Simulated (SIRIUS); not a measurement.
Here is a SIRIUS 7.12.0 calculation.

File sirius.json:

```json
{
  "control": {
    "processing_unit": "cpu",
    "std_evp_solver_name": "lapack",
    "gen_evp_solver_name": "lapack",
    "verbosity": 2,
    "print_forces": true,
    "ortho_rf": true,
    "use_second_variation": true,
    "rmt_max": 3.0,
    "num_bands_to_print": 24,
    "save_wf": true
  },
  "parameters": {
    "electronic_structure_method": "full_potential_lapwlo",
    "xc_functionals": ["XC_GGA_X_PBE", "XC_GGA_C_PBE"],
    "core_relativity": "dirac",
    "valence_relativity": "iora",
    "num_fv_states": 28,
    "smearing": "fermi_dirac",
    "smearing_width": 0.0018374661,
    "pw_cutoff": 31,
    "gk_cutoff": 6.0,
    "lmax_apw": 12,
    "lmax_rho": 8,
    "lmax_pot": 8,
    "num_mag_dims": 0,
    "auto_rmt": 0,
    "ngridk": [6, 6, 6],
    "shiftk": [0, 0, 0],
    "num_dft_iter": 80,
    "energy_tol": 1e-07,
    "density_tol": 1e-05,
    "use_symmetry": true
  },
  "settings": {"tol_ne": 1e-10},
  "iterative_solver": {"type": "exact"},
  "mixer": {"type": "anderson", "beta": 0.5, "max_history": 8},
  "unit_cell": {
    "lattice_vectors": [
      [-4.23015193, 4.23015193, 6.944743508],
      [4.23015193, -4.23015193, 6.944743508],
      [4.23015193, 4.23015193, -6.944743508]
    ],
    "atom_types": ["Cs", "O"],
    "atom_files": {"Cs": "Cs.json", "O": "O.json"},
    "atoms": {"Cs": [[0.0, 0.0, 0.0]], "O": [[0.5811, 0.5811, 0.0], [0.4189, 0.4189, 0.0]]}
  }
}
```

File Cs.json:

```json
{
  "name": "cesium",
  "symbol": "Cs",
  "number": 55,
  "mass": 132.9054519,
  "rmin": 1e-06,
  "rmt": 1.76,
  "nrmt": 800,
  "rinf": 22.7,
  "core": "1s2s2p3s3p3d",
  "valence": [
    {"basis": [{"enu": -0.02, "dme": 0, "n": 0, "auto": 0}, {"enu": -0.02, "dme": 1, "n": 0, "auto": 0}]},
    {"l": 0, "n": 1, "basis": [{"enu": 0.08, "dme": 0, "n": 0, "auto": 0}]},
    {"l": 1, "n": 2, "basis": [{"enu": -0.0793, "dme": 0, "n": 0, "auto": 0}]},
    {"l": 2, "n": 3, "basis": [{"enu": 0.08, "dme": 0, "n": 0, "auto": 0}]},
    {"l": 3, "n": 4, "basis": [{"enu": 0.08, "dme": 0, "n": 0, "auto": 0}]}
  ],
  "lo": [
    {"l": 0, "basis": [{"enu": 0.08, "dme": 0, "n": 0, "auto": 0}, {"enu": 0.08, "dme": 1, "n": 0, "auto": 0}]},
    {
      "l": 0,
      "basis": [{"enu": -7.8895, "dme": 0, "n": 4, "auto": 1}, {"enu": -7.8895, "dme": 1, "n": 4, "auto": 1}]
    },
    {
      "l": 0,
      "basis": [{"enu": -0.8246, "dme": 0, "n": 5, "auto": 1}, {"enu": -0.8246, "dme": 1, "n": 5, "auto": 1}]
    },
    {
      "l": 0,
      "basis": [{"enu": -0.8246, "dme": 1, "n": 5, "auto": 1}, {"enu": 0.08, "dme": 0, "n": 0, "auto": 0}]
    },
    {"l": 0, "basis": [{"enu": 0.08, "dme": 0, "n": 0, "auto": 0}, {"enu": 5.2453, "dme": 0, "n": 0, "auto": 0}]},
    {
      "l": 1,
      "basis": [{"enu": -0.0793, "dme": 0, "n": 0, "auto": 0}, {"enu": -0.0793, "dme": 1, "n": 0, "auto": 0}]
    },
    {
      "l": 1,
      "basis": [{"enu": -5.7279, "dme": 0, "n": 4, "auto": 1}, {"enu": -5.7279, "dme": 1, "n": 4, "auto": 1}]
    },
    {
      "l": 1,
      "basis": [{"enu": -5.7279, "dme": 1, "n": 4, "auto": 1}, {"enu": -0.0793, "dme": 0, "n": 0, "auto": 0}]
    },
    {
      "l": 1,
      "basis": [{"enu": -0.0793, "dme": 0, "n": 0, "auto": 0}, {"enu": 5.8608, "dme": 0, "n": 0, "auto": 0}]
    },
    {"l": 2, "basis": [{"enu": 0.08, "dme": 0, "n": 0, "auto": 0}, {"enu": 0.08, "dme": 1, "n": 0, "auto": 0}]},
    {
      "l": 2,
      "basis": [{"enu": -2.5703, "dme": 0, "n": 4, "auto": 1}, {"enu": -2.5703, "dme": 1, "n": 4, "auto": 1}]
    },
    {
      "l": 2,
      "basis": [{"enu": -2.5703, "dme": 1, "n": 4, "auto": 1}, {"enu": 0.08, "dme": 0, "n": 0, "auto": 0}]
    },
    {"l": 2, "basis": [{"enu": 0.08, "dme": 0, "n": 0, "auto": 0}, {"enu": 6.7949, "dme": 0, "n": 0, "auto": 0}]},
    {"l": 3, "basis": [{"enu": 0.08, "dme": 0, "n": 0, "auto": 0}, {"enu": 0.08, "dme": 1, "n": 0, "auto": 0}]},
    {"l": 3, "basis": [{"enu": 0.08, "dme": 0, "n": 0, "auto": 0}, {"enu": 5.6973, "dme": 0, "n": 0, "auto": 0}]}
  ],
  "free_atom": [... radial grid and density of the free atom, the start of the SCF ...]
}
```

O.json

```json
{
  "name": "oxygen",
  "symbol": "O",
  "number": 8,
  "mass": 15.9994,
  "rmin": 1e-06,
  "rmt": 1.1,
  "nrmt": 800,
  "rinf": 11.55,
  "core": "1s",
  "valence": [
    {"basis": [{"enu": -0.02, "dme": 0, "n": 0, "auto": 0}, {"enu": -0.02, "dme": 1, "n": 0, "auto": 0}]},
    {"l": 0, "n": 1, "basis": [{"enu": -0.1372, "dme": 0, "n": 0, "auto": 0}]},
    {"l": 1, "n": 2, "basis": [{"enu": 0.08, "dme": 0, "n": 0, "auto": 0}]},
    {"l": 2, "n": 3, "basis": [{"enu": 0.08, "dme": 0, "n": 0, "auto": 0}]},
    {"l": 3, "n": 4, "basis": [{"enu": 0.08, "dme": 0, "n": 0, "auto": 0}]}
  ],
  "lo": [
    {
      "l": 0,
      "basis": [{"enu": -0.1372, "dme": 0, "n": 0, "auto": 0}, {"enu": -0.1372, "dme": 1, "n": 0, "auto": 0}]
    },
    {
      "l": 0,
      "basis": [{"enu": -0.1372, "dme": 1, "n": 0, "auto": 0}, {"enu": -0.1372, "dme": 2, "n": 0, "auto": 0}]
    },
    {
      "l": 0,
      "basis": [{"enu": -0.1372, "dme": 0, "n": 0, "auto": 0}, {"enu": 9.7802, "dme": 0, "n": 0, "auto": 0}]
    },
    {"l": 1, "basis": [{"enu": 0.08, "dme": 0, "n": 0, "auto": 0}, {"enu": 0.08, "dme": 1, "n": 0, "auto": 0}]},
    {"l": 1, "basis": [{"enu": 0.08, "dme": 1, "n": 0, "auto": 0}, {"enu": 0.08, "dme": 2, "n": 0, "auto": 0}]},
    {"l": 1, "basis": [{"enu": 0.08, "dme": 0, "n": 0, "auto": 0}, {"enu": 11.485, "dme": 0, "n": 0, "auto": 0}]},
    {"l": 2, "basis": [{"enu": 0.08, "dme": 0, "n": 0, "auto": 0}, {"enu": 0.08, "dme": 1, "n": 0, "auto": 0}]},
    {"l": 2, "basis": [{"enu": 0.08, "dme": 1, "n": 0, "auto": 0}, {"enu": 0.08, "dme": 2, "n": 0, "auto": 0}]},
    {
      "l": 2,
      "basis": [{"enu": 0.08, "dme": 0, "n": 0, "auto": 0}, {"enu": 12.9726, "dme": 0, "n": 0, "auto": 0}]
    },
    {"l": 3, "basis": [{"enu": 0.08, "dme": 0, "n": 0, "auto": 0}, {"enu": 0.08, "dme": 1, "n": 0, "auto": 0}]}
  ],
  "free_atom": [... radial grid and density of the free atom, the start of the SCF ...]
}
```

File sirius_start.json:

```json
{
  "control": {
    "processing_unit": "cpu",
    "std_evp_solver_name": "lapack",
    "gen_evp_solver_name": "lapack",
    "verbosity": 1,
    "print_forces": false,
    "ortho_rf": true,
    "use_second_variation": true,
    "rmt_max": 3.0,
    "num_bands_to_print": 24,
    "save_wf": false
  },
  "parameters": {
    "electronic_structure_method": "full_potential_lapwlo",
    "xc_functionals": ["XC_LDA_X", "XC_LDA_C_PW"],
    "core_relativity": "dirac",
    "valence_relativity": "iora",
    "num_fv_states": 28,
    "smearing": "fermi_dirac",
    "smearing_width": 0.0055123983,
    "pw_cutoff": 31,
    "gk_cutoff": 4.8,
    "lmax_apw": 12,
    "lmax_rho": 8,
    "lmax_pot": 8,
    "num_mag_dims": 0,
    "auto_rmt": 0,
    "ngridk": [2, 2, 2],
    "shiftk": [0, 0, 0],
    "num_dft_iter": 30,
    "energy_tol": 0.01,
    "density_tol": 0.05,
    "use_symmetry": true
  },
  "settings": {"tol_ne": 1e-10},
  "iterative_solver": {"type": "exact"},
  "mixer": {"type": "anderson", "beta": 0.5, "max_history": 8},
  "unit_cell": {
    "lattice_vectors": [
      [-4.23015193, 4.23015193, 6.944743508],
      [4.23015193, -4.23015193, 6.944743508],
      [4.23015193, 4.23015193, -6.944743508]
    ],
    "atom_types": ["Cs", "O"],
    "atom_files": {"Cs": "Cs.json", "O": "O.json"},
    "atoms": {"Cs": [[0.0, 0.0, 0.0]], "O": [[0.5811, 0.5811, 0.0], [0.4189, 0.4189, 0.0]]}
  }
}
```

Potentials or basis: all-electron FP-LAPW, apw+lo standard.

Launch:

```bash
$ OMP_NUM_THREADS=2 sirius.scf --input=sirius_start.json --output=start.json
$ OMP_NUM_THREADS=2 sirius.scf --input=sirius.json --output=output.json --task=1
```

(1) Predict the band gap on the k mesh.

(2) Predict the largest force.

Answers

(1) none (metal or under the smearing width).

(2) 9.383 eV/Å.

Caveat: an odd number of electrons without spin polarisation forces a metal; a magnetic or distorted state may lie lower.

The PBE single point behind this (3 atoms in its input) took 20 min (wall time) on 2 threads of Arm Neoverse V2. The host was shared with other jobs.
